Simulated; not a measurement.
Level of theory: DFT PBE, scalar-relativistic, plane waves, PAW. Settings: cutoff 420 eV, Γ-centred meshes spaced at most about 0.3 Å⁻¹, and about 0.25 Å⁻¹ or finer for metals (2π included), Gaussian smearing. No spin polarisation in the final relaxations.

All energies are static (0 K, no zero-point motion).

Two forms of InSb were relaxed alike.

A.

```
In Sb
1.0
     3.09326    0.00000    0.00000
     0.00000    3.09326    0.00000
     0.00000    0.00000    6.21430
In Sb
1 1
Cartesian
  0.0000 0.0000 0.0000
  0.0000 0.0000 3.1072
```

B.

```
In Sb
1.0
     4.29678    0.00000    0.00000
    -2.14839    3.72112    0.00000
     0.00000    0.00000    3.77336
In Sb
1 1
Direct
  0.66667 0.33333 0.50000
  0.00000 0.00000 0.00000
```

Problem. Which would you expect to be lower, and how large is the difference?

Solution. A is lower, by 12 meV/atom. A has space group P4/mmm (No. 123), 29.7 Å³/atom and no gap on its mesh; B has the tungsten carbide type, space group P-6m2 (No. 187), 30.2 Å³/atom and no gap. Counting Sb atoms around In (those within 1.25 times the shortest such distance or 1.15 times the sum of covalent radii), A has In 2 and B has In 6. Even the lower one lies +0.06 eV/atom against the reference forms of the elements (uncorrected), so neither is stable at this level. In A, around In lie 4 In at 3.09 Å and 2 Sb at 3.11 Å; Sb has 4 Sb at 3.09 Å and 2 In at 3.11 Å. In B, In has 6 Sb at 3.12 Å; Sb has 6 In at 3.12 Å. Origin: A is a cell as deposited in COD, relaxed; B was invented. A third cell relaxed alike, in F-43m (a cell as deposited in COD), lies 191 meV/atom below the lower of the two.

The k mesh leaves some 4 meV/atom of noise in the energy of each metallic cell. Spin–orbit coupling, which can matter for Sb, is left out. Cells relaxed within their symmetry can be saddle points.

Cost: 3 of the runs behind this (PBE cell relaxation; inputs of 2 atoms) needed 15 s to 2.3 min of wall time each, on one thread of Intel Xeon 6975P-C (Granite Rapids). Launch command: `dft run input.yaml --threads 1 --pin off --max-ram 2560MiB --backend cpu --events-out ev --progress --plain --runs-dir out`. The hosts were shared with other jobs. The program was a development build.
